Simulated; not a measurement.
GaGeTe:

```
CELL_PARAMETERS angstrom
2.03608 1.17553 12.00491
-2.03608 1.17553 12.00491
0.00000 -2.35107 12.00491
ATOMIC_POSITIONS crystal
Te 0.88637 0.88637 0.88637
Te 0.11363 0.11363 0.11363
Ge 0.67776 0.67776 0.67776
Ge 0.32224 0.32224 0.32224
Ga 0.74541 0.74541 0.74541
Ga 0.25459 0.25459 0.25459
```

The cell is a database's computed one.

Base run:

| Quantity | Value |
| --- | --- |
| Program | unnamed code |
| Functional | PBEsol |
| Potentials or basis | built-in PAW |
| Cutoff | 420 eV (not typed: the program's choice for these potentials) |
| k mesh | 8 × 8 × 8 |
| Occupations | fermi-dirac, width 0.05 eV |
| Spin | no spin polarisation |

Its results: band gap on the k mesh 0.22 eV, direct; pressure -0.6 GPa; largest force 0.028 eV/Å.

**Question.** The run is repeated on the same cell with these changes: functional from PBEsol to PBE; occupations from fermi-dirac, width 0.05 eV to gaussian, width 0.011 eV. What comes out?

**Answer.** Band gap on the k mesh 0.28 eV, direct; pressure 1.8 GPa; largest force 0.215 eV/Å.

Caveats: spin-orbit coupling is left out, which moves the levels of the heavy elements; the PAW data sets come from PBE, with cores solved anew for the run's functional, which leaves a small shift of forces and pressure (some runs).

Wall times with 6 atoms in the input: PBE single point, 9.8 s; PBEsol band structure, 15 s. They ran on 2 threads of Intel Xeon 6975P-C (Granite Rapids). The times give a sense of scale, and aren't a controlled comparison. The hosts were shared with other jobs. The program was a development build.
